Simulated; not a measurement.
Ba3LaTa3O12: field gradients at two levels of theory

Cell: a computed structure from the Materials Project (it need not be an observed phase), atoms as given.

```
Ba La Ta O
1.0
     2.90585    1.67769    9.31350
    -2.90585    1.67769    9.31350
     0.00000   -3.35538    9.31350
Ba La Ta O
3 1 3 12
Direct
  0.71036 0.71036 0.71036
  0.28802 0.28802 0.28802
  0.13314 0.13314 0.13314
  0.85394 0.85394 0.85394
  0.57636 0.57636 0.57636
  0.42339 0.42339 0.42339
  0.99931 0.99931 0.99931
  0.20833 0.71123 0.20833
  0.20833 0.20833 0.71123
  0.71123 0.20833 0.20833
  0.79583 0.28845 0.79583
  0.79583 0.79583 0.28845
  0.28845 0.79583 0.79583
  0.37955 0.87464 0.37955
  0.37955 0.37955 0.87464
  0.87464 0.37955 0.37955
  0.62377 0.12621 0.62377
  0.62377 0.62377 0.12621
  0.12621 0.62377 0.62377
```

Sites (sets of like atoms) are named by element and the number of their first atom in this list.

First run. Level of theory: DFT, PBE, plane waves and PAW, scalar-relativistic, 420 eV cutoff, Γ-centred 5×5×5 k-points, Fermi–Dirac smearing 0.02 eV.

| site | atom | V_zz (10²¹ V/m²) | η |
| --- | --- | --- | --- |
| Ba1 | 1 | -2.45 | 0.00 |
| Ba2 | 2 | -4.19 | 0.00 |
| Ba3 | 3 | -2.89 | 0.00 |
| La | 4 | -4.30 | 0.00 |
| Ta5 | 5 | 16.98 | 0.00 |
| Ta6 | 6 | 10.25 | 0.00 |
| Ta7 | 7 | 3.65 | 0.00 |
| O8 | 8 | 2.82 | 0.06 |
| O11 | 11 | 2.12 | 0.29 |
| O14 | 14 | 2.86 | 0.85 |
| O17 | 17 | -1.87 | 0.36 |

Second run. The same atoms and settings, except that the functional is r2SCAN and the cutoff is 500 eV.

**Question.** What does the second run give?

**Answer.** 

| site | atom | V_zz | η | change of V_zz |
| --- | --- | --- | --- | --- |
| Ba1 | 1 | -2.53 | 0.00 | -0.08 |
| Ba2 | 2 | -4.29 | 0.00 | -0.10 |
| Ba3 | 3 | -2.78 | 0.00 | +0.11 |
| La | 4 | -4.24 | 0.00 | +0.06 |
| Ta5 | 5 | 16.67 | 0.00 | -0.31 |
| Ta6 | 6 | 10.03 | 0.00 | -0.22 |
| Ta7 | 7 | 3.52 | 0.00 | -0.13 |
| O8 | 8 | 3.09 | 0.06 | +0.27 |
| O11 | 11 | 2.35 | 0.31 | +0.23 |
| O14 | 14 | 2.86 | 0.82 | 0.00 |
| O17 | 17 | -1.96 | 0.51 | -0.09 |

The largest change of V_zz is on Ta5, from 16.98 to 16.67. In per cent, |V_zz| changes by -4 to +3 on Ba, -2 on La, -4 to -2 on Ta, 0 to +11 on O (all sites that start above 0.5). Where |V_zz| stays above 0.1, η moves most on O17, from 0.36 to 0.51.

Without spin–orbit coupling the gradients at and beside Ta can be off by some per cent, at some sites by more. With these PAW files V_zz is typically within 2 to 3 % of all-electron values, but misses above 10 % occur on Ta.
For the second run: At this cell the r2SCAN pressure is -5 GPa, so with r2SCAN the cell would shrink if it were relaxed. The entry's cell may itself be off. The largest force is 0.7 eV/Å, so the atoms aren't at the calculated equilibrium and relaxing them would move these values.

Of two timed runs behind this (inputs of 19 atoms), the shorter took 66 s of wall time and the longer 2.5 min, on one thread of Intel Xeon Platinum 8259CL (Skylake/Cascade Lake). Launch command: `dft run input.yaml --threads 1 --pin off --max-ram 2560MiB --backend cpu --events-out ev --progress --plain --runs-dir out`. The hosts were shared with other jobs. The program was a development build.
